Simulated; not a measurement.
Runs of the program on BAs. It takes space group F-43m (No. 216, cubic). The conventional cell has a = 4.777 Å, b = 4.777 Å, c = 4.777 Å, α = 90.00°, β = 90.00°, γ = 90.00°. Around As (site symmetry -43m) lie 4 B at 2.07 Å. Around B (site symmetry -43m) lie 4 As at 2.07 Å.

| task | level | potentials or basis | spin | fixed moment (μB) | cell | k mesh | cutoff (eV) | smearing | scf algorithm | scf convergence dr2 threshold | magnetic field | sphere radius (all atoms) | basis error allowed | other keys | gap on the mesh (eV) | pressure (GPa) |
| --- | --- | --- | --- | --- | --- | --- | --- | --- | --- | --- | --- | --- | --- | --- | --- | --- |
| dielectric tensor | BLYP | all-electron PAW datasets made for the crystal | off | - | as given | 10 × 10 × 10 | 290 | fixed | - | - | - | - | - | - | (a) | - |
| band structure | r2SCAN-PBE | all-electron LAPW, inner shells corrected to Dirac's equation | collinear, random start | 1.0 | cell stretched | 10 × 10 × 10 | 256 | cold 0.1 eV | density_mixing | 1e-11 | - | - | 0.002 eV/atom | scf.occupations.method = cold; scf.occupations.width = 0.1; … | - | -9.6 |
| single point | PBE | all-electron LAPW, scalar-relativistic | off | - | as given | 7 × 7 × 7 | 271 | fermi-dirac 0.03 eV | - | - | - | - | 0.003 eV/atom | - | 1.21 | 2.8 |
| single point | RPBE-LYP | all-electron LAPW, non-relativistic | collinear, ferromagnetic start | - | as given | 10 × 10 × 10 | 315 | fermi-dirac 0.1 eV | - | - | - | - | 0.001 eV/atom | - | 1.47 | (b) |
| single point | PBE | all-electron LAPW, scalar-relativistic | off | - | atoms moved at random, drawn with an rms of 0.05 Å | 10 × 10 × 10 | 330 | fermi-dirac 0.05 eV | - | - | - | - | 0.001 eV/atom | - | 0.66 | 3.0 |
| single point | PBE | all-electron LAPW, scalar-relativistic | off | - | as given | 10 × 10 × 10 | 315 | fermi-dirac 0.05 eV | - | - | - | - | 0.001 eV/atom | - | 1.19 | (c) |

Question: Fill in the values left out.

Answer: (a) 1.41; (b) 10.8; (c) 2.7.

Caveats: the total moment is fixed, so each spin has its own Fermi level (some runs); an odd mesh through Γ misses points on the zone boundary, where band edges often lie (some runs); relativity is left out, which matters for the heavier elements (some runs); the starting moments weren't kept (some runs).

A k mesh can miss the band edges, and the runs leave out spin-orbit coupling on As.

The runs don't all hold the same shells in valence.

Cost: 6 timed runs behind this (inputs of 2 atoms) took 2.2 to 79 s of wall time each (median 35 s), on one thread of Arm Neoverse V1 or Intel Xeon 6975P-C (Granite Rapids). For example: PBE single point (3 runs), 2.2 to 79 s each; RPBE-LYP single point, 33 s; r2SCAN-PBE band structure, 37 s. Launch command: `dft run input.yaml --threads 1 --pin off --max-ram 2560MiB --backend cpu --events-out ev --progress --plain --runs-dir out`. The times give a sense of scale, and aren't a controlled comparison. The hosts were shared, and the program was a development build.
